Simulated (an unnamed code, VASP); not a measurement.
# Cross-check of Sn24O47 (V_O hop (2.6 A)) between VASP and the unnamed code, part 2 of 2

Wanted: the spread between two codes on one cell, functional and k mesh. The cell is taken from a series of runs on this material, whose earlier steps may have relaxed, scaled, displaced or heated it; both programs get it as it stands.

VASP 6.6.1 and the unnamed code.

So far. Step 2 (VASP: single point, r2SCAN): The run ends at a pressure of 4.15 GPa, with forces up to 0.18 eV/Å.

### 3. The unnamed code: single point, r2SCAN

Level of this step: the unnamed code beside VASP: Kohn-Sham DFT, plane waves, r2SCAN (unnamed code).

The unnamed code runs on its default PAW (the set named soft_2) files.

The same cell, functional and mesh now go to the unnamed code.

The input, input.yaml:

```yaml
crystal:
  lattice:
    - [9.53680188, 0.0, 0.0]
    - [0.0, 9.53680188, 0.0]
    - [0.0, 0.0, 9.63728464]
  atoms:
    - { symbol: Sn, position: [0.24744715, 0.24723698, 0.16653596] }
    - { symbol: Sn, position: [-0.00012476, -0.00030954, 0.0004023] }
    - { symbol: O, position: [0.09343349, 0.39998073, 0.16735937] }
    - { symbol: O, position: [0.40016966, 0.09320057, 0.16735357] }
    - { symbol: O, position: [0.1511093, 0.15093078, 0.00025587] }
    - { symbol: O, position: [0.34610656, 0.34587619, 0.00076494] }
    - { symbol: Sn, position: [0.25446167, 0.25425036, 0.5004409] }
    - { symbol: Sn, position: [0.00065538, 0.00041154, 0.33318171] }
    - { symbol: O, position: [0.09608383, 0.40134241, 0.50035072] }
    - { symbol: O, position: [0.40151668, 0.09583824, 0.50035006] }
    - { symbol: O, position: [0.1528782, 0.1526948, 0.33571626] }
    - { symbol: O, position: [0.34735566, 0.34712113, 0.32666059] }
    - { symbol: Sn, position: [0.24750257, 0.24729281, 0.83445053] }
    - { symbol: Sn, position: [0.00072942, 0.00048013, 0.66761113] }
    - { symbol: O, position: [0.09392577, 0.40042601, 0.833608] }
    - { symbol: O, position: [0.40061895, 0.09369724, 0.83361567] }
    - { symbol: O, position: [0.15293576, 0.1527494, 0.66483902] }
    - { symbol: O, position: [0.34741961, 0.34718319, 0.67459987] }
    - { symbol: Sn, position: [0.24759713, 0.75246812, 0.16596722] }
    - { symbol: Sn, position: [-0.00015022, 0.49987552, 0.0004085] }
    - { symbol: O, position: [0.09692083, 0.9034627, 0.16834951] }
    - { symbol: O, position: [0.40015373, 0.60087672, 0.15826884] }
    - { symbol: O, position: [0.15125716, 0.65410763, 0.00026648] }
    - { symbol: O, position: [0.34573466, 0.84845126, 0.00054079] }
    - { symbol: Sn, position: [0.24271483, 0.75639196, 0.50039833] }
    - { symbol: Sn, position: [3.45e-06, 0.49975301, 0.33360679] }
    - { symbol: O, position: [0.09509092, 0.90409848, 0.50039135] }
    - { symbol: O, position: [0.16183471, 0.6459482, 0.33509412] }
    - { symbol: O, position: [0.35469562, 0.83683823, 0.33639981] }
    - { symbol: Sn, position: [0.24751977, 0.75238567, 0.83485259] }
    - { symbol: Sn, position: [0.00011542, 0.49956962, 0.66722413] }
    - { symbol: O, position: [0.09684183, 0.9033837, 0.8324593] }
    - { symbol: O, position: [0.39998704, 0.6006967, 0.84259199] }
    - { symbol: O, position: [0.16262361, 0.64527507, 0.66500727] }
    - { symbol: O, position: [0.35404754, 0.83758441, 0.66512747] }
    - { symbol: Sn, position: [0.75267833, 0.24738422, 0.16596994] }
    - { symbol: Sn, position: [0.50009494, -0.00036576, 0.00040894] }
    - { symbol: O, position: [0.60113273, 0.39997953, 0.15824761] }
    - { symbol: O, position: [0.90364026, 0.09667559, 0.16837212] }
    - { symbol: O, position: [0.65430695, 0.15105985, 0.00026756] }
    - { symbol: O, position: [0.84871486, 0.34546451, 0.00054165] }
    - { symbol: Sn, position: [0.75663946, 0.24246033, 0.50039821] }
    - { symbol: Sn, position: [0.499961, -0.00020187, 0.33360776] }
    - { symbol: O, position: [0.49257444, 0.49235311, 0.50048604] }
    - { symbol: O, position: [0.90429909, 0.09481419, 0.50039375] }
    - { symbol: O, position: [0.64611112, 0.16168205, 0.33511101] }
    - { symbol: O, position: [0.83706793, 0.35445659, 0.336414] }
    - { symbol: Sn, position: [0.75259939, 0.24730324, 0.83485135] }
    - { symbol: Sn, position: [0.49977648, -8.781e-05, 0.66722453] }
    - { symbol: O, position: [0.60095717, 0.39981135, 0.84262031] }
    - { symbol: O, position: [0.90356393, 0.0965965, 0.83243517] }
    - { symbol: O, position: [0.64543967, 0.16247134, 0.66499202] }
    - { symbol: O, position: [0.83780708, 0.35381352, 0.66511183] }
    - { symbol: Sn, position: [0.75214492, 0.75193398, 0.16651714] }
    - { symbol: Sn, position: [0.49966682, 0.49947856, 0.00043933] }
    - { symbol: O, position: [0.59914762, 0.90507211, 0.16748427] }
    - { symbol: O, position: [0.90523637, 0.59889108, 0.16747408] }
    - { symbol: O, position: [0.65372548, 0.65356969, 8.935e-05] }
    - { symbol: O, position: [0.84869457, 0.84845324, 0.00058269] }
    - { symbol: Sn, position: [0.74907579, 0.74886513, 0.500404] }
    - { symbol: Sn, position: [0.50104767, 0.50081323, 0.30786177] }
    - { symbol: O, position: [0.59937232, 0.90479668, 0.5004792] }
    - { symbol: O, position: [0.90496936, 0.59912481, 0.50047729] }
    - { symbol: O, position: [0.65290046, 0.65271566, 0.32958366] }
    - { symbol: O, position: [0.84794358, 0.84768863, 0.33481005] }
    - { symbol: Sn, position: [0.75221629, 0.75200572, 0.83416371] }
    - { symbol: Sn, position: [0.50101878, 0.50077499, 0.69299751] }
    - { symbol: O, position: [0.5996038, 0.90557794, 0.83319858] }
    - { symbol: O, position: [0.90574433, 0.59934937, 0.83320943] }
    - { symbol: O, position: [0.6529778, 0.65279014, 0.67080323] }
    - { symbol: O, position: [0.84801267, 0.84775562, 0.6662538] }
basis:
  ecutwfc: 500
  xc_grid: 2
hamiltonian:
  xc: r2scan
kpoints:
  mp_grid: { grid: [1, 1, 1], shift: [0.25, 0.25, 0.25] }
scf:
  occupations: { method: fixed }
  max_iter: 120
output:
  forces: true
  eigenvalues: true
checkpoint:
  write: "../q0.top.r2scan.run"
  compress: false
  write_wavefunctions: false
  write_every: 100000
```

Command:

```
dft run input.yaml --threads 4 --pin off --max-ram 14131MiB --backend cpu --events-out ev --progress --plain --runs-dir out
```

Numbers of over 12 decimals in the logs are rounded to 6 here.

What it wrote:

```text
Engine: dft, aarch64-unknown-linux-gnu
Pseudopotentials: kind: paw
Pseudopotential: Sn, paw, valence charge 14, recommended cutoff 500 eV (meta_gga), Sn.paw
Pseudopotential: O, paw, valence charge 6, recommended cutoff 500 eV (meta_gga), O.paw
Functional definition: r2SCAN
  parameter k0 = 0.174
  parameter k1 = 0.065
  parameter a1 = 4.9479
  exchange = r2scan_x(k0 = k0, k1 = k1, a1 = a1)
  correlation = r2scan_c
Crystal: 71 atoms, lattice volume = 876.517 Å³
Basis set: ecut = 500 eV, 22271 PW (Γ), exchange–correlation on 144×144×144 points (8 copies of the dense FFT grid, shifted against one another)
Bands: 380, of which v1, the nominal top of the filled ones, is band 309 counted from 1 (308 counted from 0)
Symmetry: 1 space group operations
Space group: P1 (ITA 1), of the structure as read, at distance tolerance 9.6e-5 Å
k-points: 1
Non-local potential: Sn, projectors of the file, l = 0: 2, l = 1: 2, l = 2: 2, l = 3: 2
Non-local potential: O, projectors of the file, l = 0: 2, l = 1: 2, l = 2: 1
PAW form: soft (Blöchl's): semilocal exchange-correlation on the pseudo side does not see the compensation charge
PAW frozen core: Sn, regenerated for the run's functional (the file was generated under x = pbe(κ = 0.804, μ = 0.219515), c = pbe(β = 0.066725))
PAW frozen core: O, regenerated for the run's functional (the file was generated under x = pbe(κ = 0.804, μ = 0.219515), c = pbe(β = 0.066725))
PAW one-centre angular grid: Sn, 590 points (default); XC on 249 of its mesh's 2787 points in the sphere
PAW one-centre angular grid: O, 302 points (default); XC on 160 Gauss nodes
Initial density: superposition of atomic densities (neutral atoms: chi_scale 0, normalization atom), corrected by the library's trained network
Initial wavefunctions: pseudopotential atomic-orbital guess
Functional: x = r2scan, c = r2scan; τ floored in thin density (d = 2e-4 eV/Å³)
SCF iter   1: F=—  HF=-171654.693743 eV  |F-HF|=—  |Δ(HF+E_count)|=         —  Δρ=9.23e-3  dr2=5.68e-1  dr2_τ=3.11e0  ethr=1.77e-3  ⟨swp⟩=4.0  Hψ=1380  notcnv=0  defer=69
preconditioner: auto → Resta (q_TF=auto, 2.574 Å⁻¹)  ε∞=3.3  [insulator: Δε(μ)=1.045 eV  Ē_g=20.648 eV  n_scr=250 (ndim 8)  ℏωp=31.2 eV  f_vac=0.032  ε∞_Penn≈3.3]
SCF iter   2: F=—  HF=-171655.941301 eV  |F-HF|=—  |Δ(HF+E_count)|=    1.25e0  Δρ=5.47e-3  dr2=1.57e-1  dr2_τ=9.46e-3  ethr=9.19e-5  ⟨swp⟩=3.0  Hψ=750  notcnv=0  defer=69
SCF iter   3: F=—  HF=-171655.932504 eV  |F-HF|=—  |Δ(HF+E_count)|=   8.80e-3  Δρ=1.21e-3  dr2=9.30e-3  dr2_τ=1.86e-3  ethr=2.53e-5  ⟨swp⟩=2.0  Hψ=457  notcnv=0  defer=47
automatic band count: iteration 3 solves 358 bands in place of 380: the levels show a gap, and the empty bands left out lie too high to hold charge; the band table lists the bands solved (type scf.n_extra_bands for more)
SCF iter   4: F=—  HF=-171655.932457 eV  |F-HF|=—  |Δ(HF+E_count)|=   4.73e-5  Δρ=6.26e-4  dr2=2.91e-3  dr2_τ=5.26e-4  ethr=1.51e-6  ⟨swp⟩=2.0  Hψ=624  notcnv=0  defer=47
SCF iter   5: F=—  HF=-171655.932040 eV  |F-HF|=—  |Δ(HF+E_count)|=   4.17e-4  Δρ=1.64e-4  dr2=2.16e-4  dr2_τ=9.63e-6  ethr=4.71e-7  ⟨swp⟩=2.0  Hψ=623  notcnv=0  defer=47
SCF iter   6: F=—  HF=-171655.932024 eV  |F-HF|=—  |Δ(HF+E_count)|=   1.62e-5  Δρ=6.17e-5  dr2=2.92e-5  dr2_τ=2.92e-6  ethr=3.50e-8  ⟨swp⟩=2.0  Hψ=622  notcnv=0  defer=45
SCF iter   7: F=—  HF=-171655.933142 eV  |F-HF|=—  |Δ(HF+E_count)|=   1.12e-3  Δρ=1.97e-5  dr2=3.22e-6  dr2_τ=4.82e-7  ethr=4.73e-9  ⟨swp⟩=2.0  Hψ=536  notcnv=0  defer=45
SCF iter   8: F=—  HF=-171655.933142 eV  |F-HF|=—  |Δ(HF+E_count)|=   2.31e-7  Δρ=4.80e-6  dr2=2.06e-7  dr2_τ=1.94e-8  ethr=5.21e-10  ⟨swp⟩=2.0  Hψ=491  notcnv=0  defer=45
SCF iter   9: F=-171655.933142 eV  HF=-171655.933142 eV  |F-HF|=3.88e-8  |Δ(HF+E_count)|=   9.14e-8  Δρ=2.97e-6  dr2=6.47e-8  dr2_τ=8.77e-9  ethr=1.62e-11  ⟨swp⟩=14.0  Hψ=1687  notcnv=0
SCF 1 converged in 9 iterations: F = -171655.933142 eV  dr2 = 6.47e-8
  greatest PAW one-centre occupation: 0.996 electrons in one spin orbital (limit 2), on the Sn atom at site 54 (counted from 0), in its partial waves of l = 2
SCF converged after 9 iterations
Free energy (F): -171655.933142 eV
Harris-Foulkes:  -171655.933142 eV  (|F-HF|=3.88e-8)
Internal energy: -171655.933142 eV  (E = F + TS)
E sigma→0 (E₀):  -171655.933142 eV
Fermi energy:    11.148012 eV
--- Per-component energies (eV) ---
  E_band       = -2084.799174
  E_kinetic    = 12860.136284
  E_local      = -35374.729806  (includes V_loc(G=0)·N_el)
  E_nonlocal   = 1526.310522
  E_hartree    = 18377.661780
  E_xc         = -12368.036530
  E_vxc        = -7382.183649  (∫ρ·V_xc dr)
  E_paw        = -107651.397427  (= ΣΔE_a)
  E_vpaw       = -10935.971679  (= ΣTr[D̂ρ^β])
  E_aug_tail   = 0.047510  (compensation charges beyond the density's cutoff)
  E_vtau       = 466.262334  (kinetic-family band-sum trace: ∫τ·v_τ [+ j·A + Jᵃ·Aᵃ] dr)
  E_ewald      = -49042.071929
  E_core_change = 16.146453  (= ΣΔE_core)
  E_smearing   = -0.000000  (= −TS)
  E_closure    = -0.000000  (closes the sum)
  Σ components = -171655.933142   (vs F -171655.933142, Δ=0.00e0)
--- Forces (eV/Å), atoms counted from 1 ---
  atom   1  Sn     0.01729712     0.01678734     0.02317542
  atom   2  Sn     0.00124826     0.00005979     0.00077350
  atom   3  O      0.02849770    -0.01727578    -0.01529055
  atom   4  O     -0.01692418     0.02843491    -0.01523293
  atom   5  O     -0.01376331    -0.01385113    -0.00020310
  atom   6  O      0.00826222     0.00838207    -0.00006124
  atom   7  Sn     0.00019628    -0.00004646    -0.00329718
  atom   8  Sn    -0.00252556    -0.00156975     0.02106587
  atom   9  O      0.01137720    -0.01989375     0.00162524
  atom  10  O     -0.01961395     0.01171407     0.00168856
  atom  11  O     -0.02587482    -0.02623086    -0.00837914
  atom  12  O     -0.04252466    -0.04256639    -0.05857817
  atom  13  Sn     0.01833546     0.01779993    -0.02073005
  atom  14  Sn    -0.00474475    -0.00346805    -0.02120340
  atom  15  O      0.02554792    -0.02039540     0.01590456
  atom  16  O     -0.02014641     0.02547061     0.01580124
  atom  17  O     -0.02325282    -0.02359190     0.00943066
  atom  18  O     -0.04110303    -0.04118128     0.05468041
  atom  19  Sn     0.03465591    -0.03523539     0.01110020
  atom  20  Sn    -0.00085816    -0.00385932     0.00135372
  atom  21  O      0.01949123    -0.01917954    -0.00006240
  atom  22  O      0.03118772    -0.03351516    -0.00776236
  atom  23  O     -0.01953580    -0.01163299     0.00059811
  atom  24  O      0.01167371     0.01917886    -0.00001648
[...]
atom  64  O      0.03386999     0.03354843    -0.03544465
  atom  65  O      0.02250833     0.02266098    -0.00860369
  atom  66  Sn    -0.00796820    -0.00846077    -0.01035630
  atom  67  Sn    -0.02788315    -0.02728687    -0.07134496
  atom  68  O      0.02053513    -0.02931691     0.01325449
  atom  69  O     -0.02892081     0.02067240     0.01304187
  atom  70  O      0.02621592     0.02591147     0.03852448
  atom  71  O      0.02277201     0.02294644     0.00904554
  max |Σ_I F_I| component: 2.13e-3 eV/Å
--- Band table (eV) ---
  k-point 0: bands = [... 305 lower, 8.2169, 8.2316, 8.4947, 11.1480, 12.2165, 12.6153, 12.8967, 13.3053, ... 45 higher]
```

The job ended after 40 s (4 threads of Arm Neoverse V1, shared host; peak memory 2.5 GiB).

Reading the cycles: dr2 is the Hartree energy of the density residual (eV), the measure of convergence; HF is the Harris–Foulkes estimate of the energy, which meets the free energy F at convergence.

### 4. Differences

Known differences besides the potentials themselves: VASP keeps PBE cores, the unnamed code makes them for the functional; fixed occupations in the unnamed code, narrow Gaussian smearing in VASP; the cutoff is 500 eV in the unnamed code and 580 eV in VASP (PREC = Accurate, projectors in real space). Total energies have different zeros and are not compared.

Both answers:

```tsv
quantity	unnamed code	VASP	difference
gap on the k mesh (eV)	1.068	1.058	+0.011
```

Forces on 9 of the 71 atoms, those with the largest forces and the largest differences (eV/Å; atoms numbered as in POSCAR):

```tsv
atom	unnamed code x, y, z	VASP x, y, z
Sn9	0.039, -0.037, 0.001	0.100, -0.095, 0.002
Sn15	-0.038, 0.040, 0.001	-0.098, 0.101, 0.003
Sn22	-0.027, -0.027, 0.095	-0.032, -0.036, 0.174
Sn24	-0.028, -0.027, -0.071	-0.036, -0.033, -0.145
O43	-0.014, 0.096, -0.063	0.019, 0.120, -0.087
O46	-0.095, 0.012, 0.062	-0.120, -0.021, 0.086
O55	0.096, -0.014, -0.063	0.121, 0.019, -0.087
O58	0.012, -0.095, 0.063	-0.022, -0.120, 0.086
O59	0.093, -0.012, 0.065	0.119, 0.021, 0.085
```

The forces differ by 20 meV/Å r.m.s., which is 46.0 % of the r.m.s. force of 0.044 eV/Å (both taken over all components). A gap on the mesh is an upper bound, since the band edges may lie between its points.

### 5. Outcome

- r.m.s. force difference (single point, r2SCAN): 20 meV/Å

In words: The r.m.s. force difference is 20 meV/Å (single point, r2SCAN), beyond the 12 meV/Å picked in this series as the mark of a large difference. What causes the difference of the single point, r2SCAN pair stays open here. How closely two codes agree says nothing of how well the functional describes the real material.

[Lines on the potential files, build, host, timing and source positions are cut from VASP's logs without a mark.]

[Logs are printed without paths, hosts, clocks, repeated set-up lines and the standing remarks that a program may print on its own settings, such as how far it seeks lower states.]

[Hosts, paths, dates, database ids (printed as entryN), source tags and the programs' standing remarks are cut or masked in the printed files.]

[VASP runs that did not converge can be left out without a line of their own.]
